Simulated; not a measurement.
**YbTlS2 under changes of volume**

One of the cells (24.477 Å³/atom); the others are scaled copies at fixed shape and fractional positions:

```
CELL_PARAMETERS angstrom
2.04585 1.18117 6.75263
-2.04585 1.18117 6.75263
0.00000 -2.36234 6.75263
ATOMIC_POSITIONS crystal
Tl 0.50000 0.50000 0.50000
Yb 0.00000 0.00000 0.00000
S 0.74229 0.74229 0.74229
S 0.25771 0.25771 0.25771
```

The cell is a database's computed one.

```yaml
Program: an electronic-structure code
Functional: PBE
Potentials_or_basis: built-in PAW
Cutoff: "420 eV (not typed: the program's choice for these potentials)"
k_mesh: 8 × 8 × 8
Occupations: fermi-dirac, width 0.05 eV
Spin: collinear spin, ferromagnetic start
Starting_moments: "[0.0, 1.0, 0.0, 0.0] μB"
```

```csv
volume (Å³/atom),energy over the lowest point (meV/atom),pressure (GPa),moment (μB per cell),largest force (eV/Å)
23.008,?,?,?,?
23.497,15.27,3.6,0.40,0.754
23.987,6.51,2.3,0.41,0.783
24.477,1.54,1.1,0.42,0.810
24.966,0.00,0.0,0.43,0.834
25.456,1.53,-0.9,0.43,0.857
25.945,5.84,-1.8,0.44,0.878
```

Task: What does the run at 23.008 Å³/atom give?

Result: Energy over the lowest point 28.25 meV/atom; pressure 5.0 GPa; moment 0.39 μB per cell; largest force 0.723 eV/Å.

Worked out: A Birch-Murnaghan fit of order 3 (a polynomial in V^(-2/3)) to the other rows has its minimum at 24.96 Å³/atom with B0 = V·E''(V) = 51 GPa and B' = 4.2 at fixed shape and positions, which overstates the stiffness. It gives 28.21 meV/atom at 23.008 Å³/atom, against the run's 28.25, and -dE/dV = 5.0 GPa, against 5.0. A straight line through the other rows of the moment, of slope 0.0158 μB per Å³/atom, extrapolates to 0.39 μB, against the run's 0.39.

Energies are extrapolated to zero smearing.

Caveats: without U or exact exchange the f levels are misplaced, which can close gaps and shift moments and volumes.

Timing: 7 timed runs behind this (PBE single point; inputs of 4 atoms) took 40 to 61 s of wall time each (median 46 s), on one thread of Intel Xeon at 2.3 GHz. Launch command: `dft run input.yaml --threads 1 --pin off --max-ram 3584MiB --backend cpu --events-out ev --progress --plain --runs-dir out`. The hosts were shared, so the times are rough. The program was a development build.
